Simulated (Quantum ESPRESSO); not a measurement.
LaBi under changes of volume

One of the cells (35.368 Å³/atom); the others are scaled copies at fixed shape and fractional positions:

```
CELL_PARAMETERS angstrom
0.00000 3.28250 3.28250
3.28250 0.00000 3.28250
3.28250 3.28250 0.00000
ATOMIC_POSITIONS crystal
Bi 0.50000 0.50000 0.50000
La 0.00000 0.00000 0.00000
```

- Program: Quantum ESPRESSO 7.5
- Functional: PBE
- Dispersion: D3(BJ)
- Potentials or basis: PseudoDojo 0.4.1 SR PBE standard
- Cutoff: 1497 eV
- Density cutoff: 5987 eV
- k mesh: 7 × 7 × 7
- Occupations: fermi-dirac, width 0.05 eV
- Spin: no spin polarisation

| volume (Å³/atom) | energy over the lowest point (meV/atom) | pressure (GPa) |
| --- | --- | --- |
| 33.246 | 29.09 | 4.2 |
| 33.954 | 13.71 | 2.8 |
| 34.661 | 4.22 | 1.5 |
| 35.368 | 0.00 | 0.4 |
| 36.076 | ? | ? |
| 36.783 | 5.33 | -1.5 |
| 37.490 | 13.97 | -2.4 |

Task: What does the run at 36.076 Å³/atom give?

Result: Energy over the lowest point 0.55 meV/atom; pressure -0.6 GPa.

Worked out: A Birch-Murnaghan fit of order 3 (a polynomial in V^(-2/3)) to the other rows has its minimum at 35.64 Å³/atom with B0 = V·E''(V) = 52 GPa and B' = 4.3. It gives 0.53 meV/atom at 36.076 Å³/atom, against the run's 0.55, and -dE/dV = -0.6 GPa, against -0.6.

Energies are extrapolated to zero smearing.

Caveats: pairwise dispersion overbinds metals, which lowers pressure and volume.

Cost: 7 timed runs behind this (PBE+D3(BJ) single point; inputs of 2 atoms) took 78 to 83 s of wall time each (median 81 s), on one thread of Intel Xeon Platinum 8259CL (Skylake/Cascade Lake). Launch command: `OMP_NUM_THREADS=1 pw.x -in pw.in > pw.out`. The hosts were shared with other jobs, which can slow a run.
